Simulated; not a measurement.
In2HgTe4:

```
CELL_PARAMETERS angstrom
-3.08361 3.08361 5.98248
3.08361 -3.08361 5.98248
3.08361 3.08361 -5.98248
ATOMIC_POSITIONS crystal
Hg 0.75000 0.25000 0.50000
Te 0.25583 0.25583 0.00000
Te 0.00846 0.50846 0.50000
Te 0.74417 0.74417 0.00000
Te 0.49154 0.99154 0.50000
In 0.50000 0.50000 0.00000
In 0.25000 0.75000 0.50000
```

The cell comes from a database or a generator and needn't be the stable form of this composition.

```yaml
Program: an electronic-structure code
Task: single point
Functional: PBE
Potentials_or_basis: built-in PAW
Cutoff: "420 eV (not typed: the program's choice for these potentials)"
k_mesh: 6 × 6 × 6
Occupations: fermi-dirac, width 0.05 eV
Spin: no spin polarisation
```

On this cell: pressure 0.2 GPa; largest force 0.061 eV/Å; band gap on the k mesh none (metal or under the smearing width).

The same run follows on a disturbed copy (atoms moved at random, drawn with an rms of 0.05 Å):

```xyz
7
Lattice="-3.0836 3.0836 5.9825 3.0836 -3.0836 5.9825 3.0836 3.0836 -5.9825" Properties=species:S:1:pos:R:3 pbc="T T T"
Hg   -0.0227    3.1290    2.9785
Te   -0.0012    0.0147    3.0609
Te    3.1402   -0.0214    0.0679
Te    0.0143   -0.0319    8.9252
Te    3.0909   -0.0295    5.8569
In    0.0155    0.0089    5.9713
In    3.1074   -0.0082    3.0187
```

Q: What changes?

A: The energy (extrapolated to zero smearing) moves by +2.3 meV/atom; pressure 0.2 GPa; largest force 0.360 eV/Å; band gap on the k mesh none (metal or under the smearing width).

Forces on the atoms (eV/Å):
```
Hg   0.055 -0.033  0.014
Te   0.066 -0.007 -0.169
Te   0.006  0.007  0.208
Te  -0.087  0.075 -0.097
Te   0.020 -0.034  0.256
In  -0.020  0.003  0.145
In  -0.040 -0.011 -0.357
```

Stress tensor (GPa, compression positive):
```
-0.10  0.00  0.00
 0.00 -0.10  0.06
 0.00  0.06  0.78
```

Timing: of two timed runs behind this (PBE single point; inputs of 7 atoms), the shorter took 7.6 s of wall time and the longer 40 s, on 4 threads of Intel Xeon Platinum 8375C (Ice Lake). Launch command: `dft run input.yaml --threads 4 --pin off --max-ram 10240MiB --backend cpu --events-out ev --progress --plain --runs-dir out`. The hosts were shared, and the program was a development build.
